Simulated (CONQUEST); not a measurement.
Crystal: GeSe.

```
Se Ge
1.0
     3.82000    0.00000    0.00000
     0.00000    4.38000    0.00000
     0.00000    0.00000   10.79000
Se Ge
4 4
Direct
  0.25000 0.50300 0.14800
  0.25000 0.99700 0.64800
  0.75000 0.00300 0.35200
  0.75000 0.49700 0.85200
  0.25000 0.10600 0.87900
  0.25000 0.39400 0.37900
  0.75000 0.60600 0.62100
  0.75000 0.89400 0.12100
```

```yaml
Program: CONQUEST 1.3
Task: single point
Functional: PBE
Potentials_or_basis: PseudoDojo NC PBE, DZ, grid cutoff 120 Ha
k_mesh: 7 × 6 × 3
Occupations: fermi-dirac, width 0.05 eV
Spin: no spin polarisation
```

On this cell: pressure 8.4 GPa; largest force 1.343 eV/Å; band gap on the k mesh 0.72 eV, direct.

The same run follows on a disturbed copy (atoms moved at random, drawn with an rms of 0.05 Å):

```
Se Ge
1.0
     3.82000    0.00000    0.00000
     0.00000    4.38000    0.00000
     0.00000    0.00000   10.79000
Se Ge
4 4
Cartesian
  0.9832 2.2314 1.5569
  0.9536 4.3723 6.9531
  2.8297 0.0083 3.7733
  2.8505 2.1362 9.1400
  0.9552 0.4960 9.4737
  0.9587 1.7106 4.0780
  2.9050 2.6820 6.6724
  2.8699 3.9022 1.2974
```

**Question.** What does the disturbed cell give?

**Answer.** The energy moves by +13.0 meV/atom; pressure 8.8 GPa; largest force 1.595 eV/Å; band gap on the k mesh 0.75 eV, direct.

Forces on the atoms (eV/Å):
```
Se  -0.214 -0.875 -0.623
Se   0.164  0.593 -0.612
Se   0.252 -0.548  0.902
Se   0.092  1.004  0.881
Ge  -0.070 -0.913  1.142
Ge  -0.179  0.588  1.085
Ge  -0.197 -0.632 -1.357
Ge   0.131  0.783 -1.384
```

Stress tensor (GPa, compression positive):
```
9.59 0.29 0.13
0.29 7.88 0.02
0.13 0.02 9.01
```

Caveats: the atomic basis is small; an odd mesh through Γ misses points on the zone boundary, where band edges often lie; the basis of atomic orbitals isn't converged, which shifts pressures, moduli and gaps; forces of over 1 eV/Å show positions far from the minimum, so gaps and moduli don't describe the material at rest (some runs).

Cost: of two timed runs behind this (PBE single point), the shorter took 46 s of wall time and the longer 54 s, on one thread of Intel Xeon 6975P-C (Granite Rapids). Launch command: `Conquest`. The hosts were shared with other jobs.
